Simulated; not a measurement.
# CuPd (Skaergaardite) (Pm-3m): reference runs

How does CuPd (Skaergaardite) come out in PBEsol? The cell is run as given and disturbed, then over a range of volumes.

All numbers are computed with an electronic-structure code; they aren't measurements. Logs are shortened: lines on timing, memory, paths and dates and some standing lists are left out, and cuts for length are marked.

### 1 The crystal as given

Symmetry: Pm-3m, No. 221, cubic system. The conventional cell has a = 2.988 Å, b = 2.988 Å, c = 2.988 Å, α = 90.00°, β = 90.00°, γ = 90.00°. Around Pd (site symmetry m-3m) lie 8 Cu at 2.59 Å. Around Cu (site symmetry m-3m) lie 8 Pd at 2.59 Å.

### 2 Single point, PBEsol

input.yaml

```yaml
crystal:
  lattice:
    - [2.988, 0.0, 0.0]
    - [0.0, 2.988, 0.0]
    - [0.0, 0.0, 2.988]
  atoms:
    - { symbol: Pd, position: [0.5, 0.5, 0.5] }
    - { symbol: Cu, position: [0.0, 0.0, 0.0] }
hamiltonian:
  xc: pbesol
  pseudopotentials: { kind: paw }
kpoints:
  mp_grid: { grid: [9, 9, 9] }
scf:
  occupations: { method: fermi_dirac, width: 0.05 }
output:
  forces: true
  stress: true
  eigenvalues: true
```

Potentials or basis: built-in PAW.

Started as:

```
$ dft run input.yaml --threads 2 --pin off --max-ram 5632MiB --backend cpu --events-out ev --progress --plain --runs-dir out
```

Log:

```text
Warning: RAYON_NUM_THREADS=2 ignored (pool sized by the plan → 2); use --threads N
Engine: dft, x86_64-unknown-linux-gnu
Pseudopotentials: kind: paw
Pseudopotential: Pd, paw, valence charge 18, recommended cutoff 420 eV (normal), Pd.paw
Pseudopotential: Cu, paw, valence charge 19, recommended cutoff 420 eV (normal), Cu.paw
Functional definition: PBEsol
  exchange = pbesol_x
  correlation = pbesol_c
Crystal: 2 atoms, lattice volume = 26.677 Å³
Basis set: ecut = 420 eV, 485 PW (Γ), exchange–correlation on 40×40×40 points (8 copies of the dense FFT grid, shifted against one another)
Bands: 23, of which v1, the nominal top of the filled ones, is band 19 counted from 1 (18 counted from 0)
Symmetry: 48 space group operations
Space group: Pm-3m (ITA 221), of the structure as read, at distance tolerance 3.0e-5 Å
k-points: 35 of 729
Non-local potential: Pd, projectors of the file, l = 0: 2, l = 1: 2, l = 2: 2, l = 3: 1
Non-local potential: Cu, projectors of the file, l = 0: 3, l = 1: 2, l = 2: 3, l = 3: 1
PAW form: soft (Blöchl's): semilocal exchange-correlation on the pseudo side does not see the compensation charge
PAW frozen core: Pd, regenerated for the run's functional, and the local potential with it (the file was generated under x = pbe(κ = 0.804, μ = 0.2195149727645171), c = pbe(β = 0.06672455060314922))
PAW frozen core: Cu, regenerated for the run's functional, and the local potential with it (the file was generated under x = pbe(κ = 0.804, μ = 0.2195149727645171), c = pbe(β = 0.06672455060314922))
PAW one-centre angular grid: Pd, 590 points (default); XC on 64 Gauss nodes
PAW one-centre angular grid: Cu, 590 points (default); XC on 64 Gauss nodes
Initial density: superposition of atomic densities (neutral atoms: chi_scale 0, normalization atom), corrected by the library's trained network
Initial wavefunctions: pseudopotential atomic-orbital guess
Functional: x = pbesol(κ = 0.804, μ = 0.12345679012345678), c = pbesol(β = 0.046)
SCF iter   1: F=—  HF=-13495.633791 eV  |F-HF|=—  |Δ(HF+E_count)|=         —  Δρ=1.53e-2  dr2=3.70e-2  ethr=1.77e-3  ⟨swp⟩=5.9  Hψ=3293  notcnv=0
preconditioner: auto → none  [metal: Δε(μ)=0.020 eV  Ē_g=10.567 eV  σ=0.050 eV  W_gap=0.10  n_scr=6 (ndim 8)  ℏωp=32.9 eV  f_vac=0.000  D(μ)=1.71/eV (n_scr^D=18)  sad-step TF]
SCF iter   2: F=—  HF=-13495.627051 eV  |F-HF|=—  |Δ(HF+E_count)|=   6.74e-3  Δρ=4.83e-3  dr2=5.35e-3  ethr=1.00e-4  ⟨swp⟩=2.3  Hψ=1525  notcnv=0  defer=7
SCF iter   3: F=—  HF=-13495.625875 eV  |F-HF|=—  |Δ(HF+E_count)|=   1.18e-3  Δρ=1.01e-3  dr2=1.27e-4  ethr=1.44e-5  ⟨swp⟩=2.4  Hψ=1253  notcnv=0  defer=7
SCF iter   4: F=—  HF=-13495.625842 eV  |F-HF|=—  |Δ(HF+E_count)|=   3.32e-5  Δρ=2.06e-4  dr2=1.02e-5  ethr=3.44e-7  ⟨swp⟩=1.7  Hψ=970  notcnv=0  defer=7
SCF iter   5: F=—  HF=-13495.625782 eV  |F-HF|=—  |Δ(HF+E_count)|=   6.06e-5  Δρ=2.82e-5  dr2=1.45e-7  ethr=2.77e-8  ⟨swp⟩=2.4  Hψ=1114  notcnv=0  defer=7
SCF iter   6: F=-13495.625782 eV  HF=-13495.625782 eV  |F-HF|=4.84e-10  |Δ(HF+E_count)|=   3.00e-8  Δρ=1.78e-6  dr2=5.17e-10  ethr=2.70e-10  ⟨swp⟩=5.2  Hψ=3099  notcnv=0
SCF 1 converged in 6 iterations: F = -13495.625782 eV  dr2 = 5.17e-10
SCF converged after 6 iterations
Free energy (F): -13495.625782 eV
Harris-Foulkes:  -13495.625782 eV  (|F-HF|=4.84e-10)
Internal energy: -13495.611389 eV  (E = F + TS)
E sigma→0 (E₀):  -13495.618585 eV
Entropy (-TS):   -0.014393 eV (-7.197 meV/atom)
Fermi energy:    17.782288 eV
--- Per-component energies (eV) ---
  E_band       = -490.800351
  E_kinetic    = 813.989504
  E_local      = -5888.025282  (includes V_loc(G=0)·N_el)
  E_nonlocal   = 612.678277
  E_hartree    = 2539.271590
  E_xc         = -256.466344
  E_vxc        = -326.243450  (∫ρ·V_xc dr)
  E_paw        = -5312.721000  (= ΣΔE_a)
  E_vpaw       = -781.743490  (= ΣTr[D̂ρ^β])
  E_aug_tail   = 0.000425  (compensation charges beyond the density's cutoff)
  E_ewald      = -6004.847285
  E_core_change = 0.508726  (= ΣΔE_core)
  E_smearing   = -0.014393  (= −TS)
  E_closure    = -0.000000  (closes the sum)
  Σ components = -13495.625782   (vs F -13495.625782, Δ=0.00e0)
--- Forces (eV/Å), atoms counted from 1 ---
  atom   1  Pd     0.00000000    -0.00000000     0.00000000
  atom   2  Cu    -0.00000000     0.00000000    -0.00000000
  max |Σ_I F_I| component: 9.98e-29 eV/Å
--- Stress (GPa, compression-positive) ---
       -4.530635       0.000000       0.000000
        0.000000      -4.530635       0.000000
        0.000000       0.000000      -4.530635
  P = ⅓ Tr σ = -4.5306 GPa (-45.306 kbar)
--- Band table (eV; the first three rows and the last of 35) ---
  k-point 0: bands = ["-93.6022", "-65.9255", "-51.1288", "-51.1288", "-51.1288", "-31.6376", "-31.6376", "-31.6376", "9.9533", "13.2719", "13.2719", "15.3668", "15.3668", "15.3668", "16.7045", "16.7045", "17.6721", "17.6721", "17.6721", "26.6696", "26.6696", "26.6696", "33.7571"]
  k-point 1: bands = ["-93.6021", "-65.9249", "-51.1298", "-51.1287", "-51.1287", "-31.6485", "-31.6368", "-31.6368", "10.1905", "13.3663", "13.3897", "15.3650", "15.3650", "15.4288", "16.6072", "16.7431", "17.4568", "17.4568", "17.6040", "25.3332", "27.1513", "27.1513", "33.5874"]
  k-point 2: bands = ["-93.6020", "-65.9231", "-51.1321", "-51.1285", "-51.1285", "-31.6761", "-31.6348", "-31.6348", "10.8713", "13.6377", "13.6837", "15.3751", "15.3751", "15.6067", "16.3271", "16.8491", "16.9510", "16.9510", "17.4105", "22.9023", "28.4472", "28.4472", "33.1597"]
  k-point 34: bands = ["-93.6010", "-65.9084", "-51.1355", "-51.1355", "-51.1355", "-31.7099", "-31.7098", "-31.7098", "13.8079", "13.9395", "13.9395", "15.1694", "15.1694", "15.1797", "16.5873", "16.5873", "17.5274", "17.5274", "23.6092", "24.5368", "25.3049", "25.3049", "27.7446"]
```

Run time: 0.54 s. Hardware: 2 threads of Intel Xeon 6975P-C (Granite Rapids), shared host; peak memory 0.35 GiB.

What came out:

| Item | Value |
| --- | --- |
| Free energy | -13495.6258 eV |
| Pressure | -4.5 GPa |
| Band gap on the k mesh | none (metal or under the smearing width) |

Caveat: the PAW data sets come from PBE, with cores solved anew for the run's functional, which leaves a small shift of forces and pressure.

### 3 Single point, PBEsol (atoms moved at random, drawn with an rms of 0.05 Å)

input.yaml: that of step 2 with these lines changed.

```diff
@@ -6,4 +6,4 @@
   atoms:
-    - { symbol: Pd, position: [0.5, 0.5, 0.5] }
-    - { symbol: Cu, position: [0.0, 0.0, 0.0] }
+    - { symbol: Pd, position: [0.499515, 0.489333, 0.506951] }
+    - { symbol: Cu, position: [-0.013969, -0.012353, -0.005415] }
 hamiltonian:
@@ -19 +19,5 @@
   eigenvalues: true
+  write_density: true
+  write_potential: true
+  elf: true
+  volumetric_format: npy
```

Potentials or basis: built-in PAW.

Started as:

```
$ dft run input.yaml --threads 2 --pin off --max-ram 5632MiB --backend cpu --events-out ev --progress --plain --runs-dir out
```

Log:

```text
Warning: RAYON_NUM_THREADS=2 ignored (pool sized by the plan → 2); use --threads N
Engine: dft, x86_64-unknown-linux-gnu
Pseudopotentials: kind: paw
Pseudopotential: Pd, paw, valence charge 18, recommended cutoff 420 eV (normal), Pd.paw
Pseudopotential: Cu, paw, valence charge 19, recommended cutoff 420 eV (normal), Cu.paw
Functional definition: PBEsol
  exchange = pbesol_x
  correlation = pbesol_c
Crystal: 2 atoms, lattice volume = 26.677 Å³
Basis set: ecut = 420 eV, 485 PW (Γ), exchange–correlation on 40×40×40 points (8 copies of the dense FFT grid, shifted against one another)
Bands: 23, of which v1, the nominal top of the filled ones, is band 19 counted from 1 (18 counted from 0)
Symmetry: 1 space group operations
Space group: P1 (ITA 1), of the structure as read, at distance tolerance 3.0e-5 Å
k-points: 365 of 729 (time reversal used)
Non-local potential: Pd, projectors of the file, l = 0: 2, l = 1: 2, l = 2: 2, l = 3: 1
Non-local potential: Cu, projectors of the file, l = 0: 3, l = 1: 2, l = 2: 3, l = 3: 1
PAW form: soft (Blöchl's): semilocal exchange-correlation on the pseudo side does not see the compensation charge
PAW frozen core: Pd, regenerated for the run's functional, and the local potential with it (the file was generated under x = pbe(κ = 0.804, μ = 0.2195149727645171), c = pbe(β = 0.06672455060314922))
PAW frozen core: Cu, regenerated for the run's functional, and the local potential with it (the file was generated under x = pbe(κ = 0.804, μ = 0.2195149727645171), c = pbe(β = 0.06672455060314922))
PAW one-centre angular grid: Pd, 590 points (default); XC on 64 Gauss nodes
PAW one-centre angular grid: Cu, 590 points (default); XC on 64 Gauss nodes
Initial density: superposition of atomic densities (neutral atoms: chi_scale 0, normalization atom), corrected by the library's trained network
Initial wavefunctions: pseudopotential atomic-orbital guess
Functional: x = pbesol(κ = 0.804, μ = 0.12345679012345678), c = pbesol(β = 0.046)
SCF iter   1: F=—  HF=-13495.624043 eV  |F-HF|=—  |Δ(HF+E_count)|=         —  Δρ=1.53e-2  dr2=3.70e-2  ethr=1.77e-3  ⟨swp⟩=5.9  Hψ=34171  notcnv=0
preconditioner: auto → none  [metal: Δε(μ)=0.009 eV  Ē_g=10.567 eV  σ=0.050 eV  W_gap=0.04  n_scr=6 (ndim 8)  ℏωp=32.9 eV  f_vac=0.000  D(μ)=1.71/eV (n_scr^D=18)  sad-step TF]
SCF iter   2: F=—  HF=-13495.617310 eV  |F-HF|=—  |Δ(HF+E_count)|=   6.73e-3  Δρ=4.81e-3  dr2=5.27e-3  ethr=1.00e-4  ⟨swp⟩=2.4  Hψ=16385  notcnv=0  defer=80
SCF iter   3: F=—  HF=-13495.616144 eV  |F-HF|=—  |Δ(HF+E_count)|=   1.17e-3  Δρ=1.02e-3  dr2=1.30e-4  ethr=1.43e-5  ⟨swp⟩=2.4  Hψ=13001  notcnv=0  defer=80
SCF iter   4: F=—  HF=-13495.616112 eV  |F-HF|=—  |Δ(HF+E_count)|=   3.21e-5  Δρ=2.03e-4  dr2=9.78e-6  ethr=3.50e-7  ⟨swp⟩=1.6  Hψ=9789  notcnv=0  defer=80
SCF iter   5: F=—  HF=-13495.616081 eV  |F-HF|=—  |Δ(HF+E_count)|=   3.08e-5  Δρ=2.88e-5  dr2=1.49e-7  ethr=2.64e-8  ⟨swp⟩=2.4  Hψ=11753  notcnv=0  defer=80
SCF iter   6: F=-13495.616081 eV  HF=-13495.616081 eV  |F-HF|=5.78e-10  |Δ(HF+E_count)|=   3.15e-8  Δρ=2.17e-6  dr2=6.90e-10  ethr=2.70e-10  ⟨swp⟩=8.2  Hψ=50796  notcnv=0
SCF 1 converged in 6 iterations: F = -13495.616081 eV  dr2 = 6.90e-10
SCF converged after 6 iterations
Free energy (F): -13495.616081 eV
Harris-Foulkes:  -13495.616081 eV  (|F-HF|=5.78e-10)
Internal energy: -13495.601747 eV  (E = F + TS)
E sigma→0 (E₀):  -13495.608914 eV
Entropy (-TS):   -0.014333 eV (-7.167 meV/atom)
Fermi energy:    17.783902 eV
--- Per-component energies (eV) ---
  E_band       = -490.836355
  E_kinetic    = 814.032127
  E_local      = -5890.344423  (includes V_loc(G=0)·N_el)
  E_nonlocal   = 612.690784
  E_hartree    = 2540.397879
  E_xc         = -256.478706
  E_vxc        = -326.259923  (∫ρ·V_xc dr)
  E_paw        = -5312.726878  (= ΣΔE_a)
  E_vpaw       = -781.751342  (= ΣTr[D̂ρ^β])
  E_aug_tail   = 0.000441  (compensation charges beyond the density's cutoff)
  E_ewald      = -6003.681698
  E_core_change = 0.508726  (= ΣΔE_core)
  E_smearing   = -0.014333  (= −TS)
  E_closure    = -0.000000  (closes the sum)
  Σ components = -13495.616081   (vs F -13495.616081, Δ=0.00e0)
--- Forces (eV/Å), atoms counted from 1 ---
  atom   1  Pd    -0.25982409    -0.03274276    -0.23857991
  atom   2  Cu     0.25983624     0.03274362     0.23859184
  max |Σ_I F_I| component: 1.21e-5 eV/Å
--- Stress (GPa, compression-positive) ---
       -4.356531       0.028644       0.208530
        0.028644      -4.224583       0.026306
        0.208530       0.026306      -4.335314
  P = ⅓ Tr σ = -4.3055 GPa (-43.055 kbar)
--- Band table (eV; the first three rows and the last of 365) ---
  k-point 0: bands = ["-93.6031", "-65.9256", "-51.1308", "-51.1303", "-51.1286", "-31.6387", "-31.6384", "-31.6367", "9.9540", "13.2673", "13.2727", "15.3543", "15.3701", "15.3719", "16.6969", "16.7044", "17.6645", "17.6658", "17.6782", "26.6717", "26.6816", "26.6841", "33.7477"]
  k-point 1: bands = ["-93.6031", "-65.9249", "-51.1313", "-51.1303", "-51.1289", "-31.6487", "-31.6378", "-31.6367", "10.1911", "13.3624", "13.3891", "15.3589", "15.3688", "15.4260", "16.6019", "16.7380", "17.4552", "17.4570", "17.6043", "25.3419", "27.1532", "27.1634", "33.5817"]
  k-point 2: bands = ["-93.6030", "-65.9232", "-51.1333", "-51.1301", "-51.1290", "-31.6762", "-31.6358", "-31.6347", "10.8718", "13.6313", "13.6830", "15.3685", "15.3802", "15.5992", "16.3140", "16.8413", "16.9542", "16.9647", "17.4144", "22.9083", "28.4486", "28.4534", "33.1546"]
  k-point 364: bands = ["-93.6027", "-65.9186", "-51.1374", "-51.1306", "-51.1297", "-31.7252", "-31.6416", "-31.6407", "13.1704", "13.8578", "14.4950", "14.9488", "15.3170", "15.5196", "16.0468", "16.1480", "16.6726", "17.1874", "17.5064", "19.3661", "30.0949", "30.1451", "32.1883"]
```

v_z.tsv:

```text
# z_ang	v_es[eV]	v_tot[eV]
# format = dft-planar-average/11
# xc	pbesol
# density_cutoff_ev	1680
# datasets	Pd=:simpson_from_first_knot:soft:shift=-946360	Cu=:simpson_from_first_knot:soft:shift=-1116002
# lattice	2.988000000	0.000000000	0.000000000
# lattice	0.000000000	2.988000000	0.000000000
# lattice	0.000000000	0.000000000	2.988000000
# sites	2
# site	46	1.492550820	1.462127004	1.514769588
# site	29	-0.041739372	-0.036910764	-0.016180020
0.000000	8.400538e0	-4.163720e0
0.149400	8.869714e0	-3.527937e0
0.298800	9.998571e0	-2.077238e0
0.448200	1.165143e1	-1.429903e-1
0.597600	1.313833e1	1.404079e0
0.747000	1.340878e1	1.460995e0
[... 12 lines left out ...]
2.689200	9.454037e0	-2.824738e0
2.838600	8.605188e0	-3.897823e0
```

It took 5.8 s on 2 threads of Intel Xeon 6975P-C (Granite Rapids), shared host; peak memory 0.57 GiB.

What came out:

```yaml
Free_energy: -13495.6161 eV
Pressure: -4.3 GPa
Largest_force: 0.354 eV/Å
Band_gap_on_the_k_mesh: none (metal or under the smearing width)
```

Forces on the atoms (eV/Å):
```
Pd  -0.260 -0.033 -0.239
Cu   0.260  0.033  0.239
```

Stress tensor (GPa, compression positive):
```
-4.36  0.03  0.21
 0.03 -4.22  0.03
 0.21  0.03 -4.34
```

Caveat: the PAW data sets come from PBE, with cores solved anew for the run's functional, which leaves a small shift of forces and pressure.

[end of part 1 of 2]
